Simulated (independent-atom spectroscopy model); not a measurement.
## GeS₂: photoelectron survey

Material: GeS₂, density 3.308 g/cm³ (from a cell in the Crystallography Open Database). Simulated survey. Each area is atoms × Dirac-Hartree-Slater cross section × dipole angular factor (unpolarised light) × TPP-2M mean free path, with flat transmission and tabulated elemental binding energies, so there are no chemical shifts. The TPP-2M gap parameter is set to 0, which shortens the paths if the solid is an insulator. At this photon energy non-dipole terms are ignored and TPP-2M is extrapolated. Listed are full shells bound by more than 14 eV, with kinetic energy above 150 eV and area above 1 % of the strongest (a doublet is listed only if both partners pass the cuts on binding and kinetic energy, and then whole if its stronger partner passes 1 %); Auger lines and the 2s levels of N, O and F are left out, and shallow levels are bands in real solids.

Conditions: photon energy 2984.3 eV, 45° between source and analyser.

```
binding energy (eV)  assignment  relative intensity
               29.2    Ge 3d5/2                 3.1
               29.8    Ge 3d3/2                 2.2
              120.8    Ge 3p3/2                17.0
              124.9    Ge 3p1/2                 9.1
              162.5     S 2p3/2                10.1
              163.6     S 2p1/2                 5.2
              180.1       Ge 3s                11.9
              230.9        S 2s                21.1
             1217.0    Ge 2p3/2               100.0
             1248.1    Ge 2p1/2                52.4
             1414.6       Ge 2s                45.8
             2472.0        S 1s                96.3
```
